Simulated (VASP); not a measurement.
Input of a VASP 6.6.1 run:

File INCAR:

```
ALGO = Normal
EDIFF = 1E-6
ENCUT = 520
GGA = PE
ISIF = 2
ISMEAR = 0
LASPH = True
LCHARG = False
LREAL = False
LWAVE = False
NELM = 80
PREC = Accurate
SIGMA = 0.02
```

KPOINTS

```
k-points
0
Gamma
  7 7 7
```

The input POSCAR:

```
KNbO3
1.0
    3.9960000000      0.0000000000      0.0000000000
    0.0000000000      3.9960000000      0.0000000000
    0.0000000000      0.0000000000      4.0630000000
Nb K O
1 1 3
Cartesian
    1.9980000000      1.9980000000      2.0315000000
    0.0000000000      0.0000000000      0.0731340000
    0.0000000000      1.9980000000      2.1940200000
    1.9980000000      0.0000000000      2.1940200000
    1.9980000000      1.9980000000      0.1787720000
```

Potentials or basis: VASP PAW PBE potentials, release 54 (Nb_sv, K_sv, O).

Launch:

```console
$ cat potpaw_PBE.54/Nb_sv/POTCAR potpaw_PBE.54/K_sv/POTCAR potpaw_PBE.54/O/POTCAR > POTCAR
$ mpirun -np 1 vasp_std > vasp.out
```

Predict the pressure.

3.2 GPa.

Estimate the band gap on the k mesh.

1.66 eV, indirect (least direct gap 2.43 eV).

Predict the largest force.

0.189 eV/Å.

Stress tensor (GPa, compression positive):
```
2.29 0.00 0.00
0.00 2.29 0.00
0.00 0.00 5.05
```

Caveat: an odd mesh through Γ misses points on the zone boundary, where band edges often lie. PBE gaps usually lie below the measured ones, often by a third to a half.

Timing: the PBE single point behind this (5 atoms in its input) needed 2.2 min (wall time) on one MPI rank of AMD EPYC 7571. The host was shared with other jobs.
